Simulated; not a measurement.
# BBr3 — B-11 NMR of the central transition

Cell: a COD entry whose atoms were relaxed with PBE, the cell held.

Space group P6_3/m (No. 176); a = 6.4304, c = 6.8466 Å, γ = 120.00°.

| site | Wyckoff | site symmetry | x | y | z |
| --- | --- | --- | --- | --- | --- |
| B | 2c | -6.. | 0.3333 | 0.6667 | 0.2500 |
| Br | 6h | m.. | 0.0474 | 0.3612 | 0.2500 |

One atom of each set is listed.

Method: Kohn–Sham DFT, PBE, plane waves and PAW, scalar-relativistic, 420 eV cutoff, Γ-centred 6×6×5 k-points, Fermi–Dirac smearing 0.01 eV.

B-11 has I = 3/2 and Q = 40.59 mb (Pyykkö 2018); at 9.4 T its Larmor frequency is ν₀ = 128.4 MHz. Only the quadrupole interaction is simulated: positions count from each site's isotropic chemical shift, and J coupling is left out, as are shift anisotropy and dipolar coupling, which fast spinning averages.

(1) Give C_Q, η, the quadrupolar product P_Q = |C_Q|(1 + η²/3)^½, the second-order isotropic shift and the breadth of the pattern (fast magic-angle spinning) for each B site.

Answers

(1) 

```json
{"site": "B", "first shell": "3 Br at 1.90 Å", "C_Q (MHz)": "2.07", "η": "0.00", "P_Q (MHz)": "2.07", "δ_QIS (ppm)": "-6.49", "breadth (kHz)": "1.79"}
```

δ_QIS = −(ν_Q²/30ν₀²)[I(I+1) − 3/4](1 + η²/3) × 10⁶ ppm with ν_Q = 3|C_Q|/[2I(2I−1)]; it falls as 1/B₀² in ppm, and the breadth as 1/B₀ in kHz.

An axis of threefold or higher order runs through B, so V_zz lies along it and η is zero.

The relaxation (3 steps) took 24 s of wall time (24 s of CPU time) and 0.51 GiB at its peak, on 1 thread of Arm Neoverse V2 (aarch64; 8 cores open to the job, memory cap 3.0 GiB, no GPU), a shared host with a load of 0.3 a core.
